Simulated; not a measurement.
**ZrSe₃: rigid cleavage**

The calculation used an electronic-structure code, DFT PBE+D3(BJ), scalar-relativistic, plane waves, PAW. The runs took a 420 eV cutoff, a Γ-centred 7×10×4 mesh and Gaussian smearing (0.15 eV). No spin polarisation. Energies are free energies at this smearing, counted from the undisturbed cell; pressure is positive in compression.

The starting cell (relaxed at this level; it needn't be the usual structure):

```
Zr Se
1.0
    -5.34547    0.00000   -0.01275
     0.00000   -3.71839    0.00000
    -1.19671    0.00000    9.26306
Zr Se
2 6
Direct
  0.28519 0.75000 0.33900
  0.71481 0.25000 0.66100
  0.10721 0.25000 0.16011
  0.89279 0.75000 0.83989
  0.55305 0.25000 0.17051
  0.44695 0.75000 0.82949
  0.23693 0.25000 0.55617
  0.76307 0.75000 0.44383
```

The cut lies on the cell's a–b face, a (0 0 1) plane (indices in the standard cell, whose axes needn't be the Cartesian ones shown) of area 19.88 Å², between layers 2.97 Å apart. Vector c is lengthened by d along the normal with the atoms' Cartesian places fixed: one unrelaxed cut a cell.

```
d (Å) energy (J/m²) traction dE/dd (GPa) gap on the mesh (eV)
 0.00           0.00                  -0.1                  0.00
 0.50           0.06                   1.9                  0.16
 1.00           0.16                   1.9                  0.20
 2.00           0.30                   1.0                  0.22
 3.00              ?                   0.5                     ?
```

Q: Give the withheld values.

A: energy (J/m²) at d (Å) = 3.00: 0.37; gap on the mesh (eV) at d (Å) = 3.00: 0.22.

Cost: 5 runs of about 4.4 core-minutes in all, on AMD EPYC 7B13 (Zen 3) (shared hosts).